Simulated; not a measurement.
Trial inputs on Fe4N

The reference input for the program (plane-wave DFT with PAW):

```yaml
crystal:
  lattice:
    - [3.673673, 0.0, 0.0]
    - [0.0, 3.673673, 0.0]
    - [0.0, 0.0, 3.673673]
  atoms:
    - { symbol: Fe, position: [0.0, 0.5, 0.5], spin: 4.0 }
    - { symbol: Fe, position: [0.5, 0.5, 0.0], spin: 4.0 }
    - { symbol: Fe, position: [0.5, 0.0, 0.5], spin: 4.0 }
    - { symbol: Fe, position: [0.0, 0.0, 0.0], spin: 4.0 }
    - { symbol: "N", position: [0.5, 0.5, 0.5] }
basis:
  ecutwfc: 420
kpoints:
  mp_grid: { grid: [4, 4, 4] }
hamiltonian:
  xc: pbe
scf:
  occupations: { method: gaussian, width: 0.1 }
  lower_state_search: "off"
output:
  forces: true
  stress: true
  eigenvalues: true
  populations: true
magnetization:
  spin_polarized: true
```

Command:

```bash
dft run input.yaml --threads 1 --pin off --max-ram 2048MiB --backend cpu --events-out ev --progress --plain --runs-dir out
```

The run converges in 21 SCF iterations on 10 irreducible k-points: pressure 12.69 GPa, no gap, cell moment 7.45 μB. It ran for 12 s on 1 thread of Arm Neoverse N1, on a shared host, peak memory 0.31 GiB.

These settings were drawn at random to show what each does; none of the numbers is a converged property of the crystal. Each trial's input is given as a difference from the reference's; energies are extrapolated to zero smearing where there is one, and pressure is positive in compression. Charged cells sit in a uniform background, and their pressures hang on that convention.

Trial 1:

```diff
 scf:
+  max_iter: 30
+  convergence: { dr2_threshold: "1e-7 eV" }
+relaxation: {}
```

What does the program give?

The program refuses the input:

```text
Error: YAML parse error: error: line 30 column 1: unknown field `relaxation`, expected one of crystal, accuracy, basis, kpoints, hamiltonian, magnetization, projection, total_charge, correlation, batch, efield, external_charges, scf, relax, neb, saddle, md, ramp, phonons, dielectric, real_time …
```

Next try, without the unknown key:

```diff
-relaxation: {}
```

The run converges in 21 SCF iterations on 10 irreducible k-points: the reference's energy to 0.01 meV per atom, pressure 12.69 GPa, no gap, cell moment 7.45 μB. It took 12 s. It warns that the SCF threshold is loose for the stress.

Trial 2 (volume scaled):

```diff
 crystal:
   lattice:
-    - [3.673673, 0.0, 0.0]
-    - [0.0, 3.673673, 0.0]
-    - [0.0, 0.0, 3.673673]
+    - [3.9678691769, 0.0, 0.0]
+    - [0.0, 3.9678691769, 0.0]
+    - [0.0, 0.0, 3.9678691769]
```

How does this run end?

The run converges in 15 SCF iterations on 10 irreducible k-points: energy 71.3 meV per atom above the reference, pressure -19.86 GPa, no gap, cell moment 10.72 μB. It took 12 s.

Trial 3:

```diff
-basis:
-  ecutwfc: 420
+basis: {}
 hamiltonian:
+  dispersion: none
 scf:
-  occupations: { method: gaussian, width: 0.1 }
+  occupations: { method: gaussian }
```

What does the program give?

The run converges in 21 SCF iterations on 10 irreducible k-points: pressure 12.69 GPa, no gap, cell moment 7.45 μB. It took 12 s.

Trial 4:

```diff
 basis:
-  ecutwfc: 420
+  ecutwfc: "24 Ha"
```

What does the program give?

The run converges in 22 SCF iterations on 10 irreducible k-points: energy 3.89 meV per atom below the reference, pressure 12.66 GPa, no gap, cell moment 7.45 μB. It took 25 s.

Trial 5 (origin moved):

```diff
 crystal:
   atoms:
-    - { symbol: Fe, position: [0.0, 0.5, 0.5], spin: 4.0 }
-    - { symbol: Fe, position: [0.5, 0.5, 0.0], spin: 4.0 }
-    - { symbol: Fe, position: [0.5, 0.0, 0.5], spin: 4.0 }
-    - { symbol: Fe, position: [0.0, 0.0, 0.0], spin: 4.0 }
-    - { symbol: "N", position: [0.5, 0.5, 0.5] }
+    - { symbol: Fe, position: [0.834, 1.002, 1.414] }
+    - { symbol: Fe, position: [1.334, 1.002, 0.914] }
+    - { symbol: Fe, position: [1.334, 0.502, 1.414] }
+    - { symbol: Fe, position: [0.834, 0.502, 0.914] }
+    - { symbol: "N", position: [1.334, 1.002, 1.414] }
+total_charge: 0.5
-basis:
-  ecutwfc: 420
+basis: {}
 kpoints:
-  mp_grid: { grid: [4, 4, 4] }
+  mp_grid: { grid: [2, 2, 2] }
 hamiltonian:
+  pseudopotentials: { kind: nc }
 scf:
-  lower_state_search: "off"
+  max_iter: 300
 output:
-  populations: true
 magnetization:
+  initial_magnetization: 3.0
```

What does the program give?

The run converges in 38 SCF iterations on 4 irreducible k-points: at 1240 eV, the cutoff that these potentials take when none is typed, pressure 13.28 GPa (with the neutralising background of the charged cell), no gap, cell moment 2.51 μB. It took 33 s.

Trial 6:

```diff
 kpoints:
-  mp_grid: { grid: [4, 4, 4] }
+  mp_grid: { grid: [2, 2, 2] }
 hamiltonian:
-  xc: pbe
+  xc: blyp
 scf:
+  algorithm: density_mixing
+  max_iter: 71
```

What does the program give?

The run converges in 23 SCF iterations on 4 irreducible k-points: pressure 30.96 GPa, no gap, cell moment 8.75 μB. It took 5.7 s.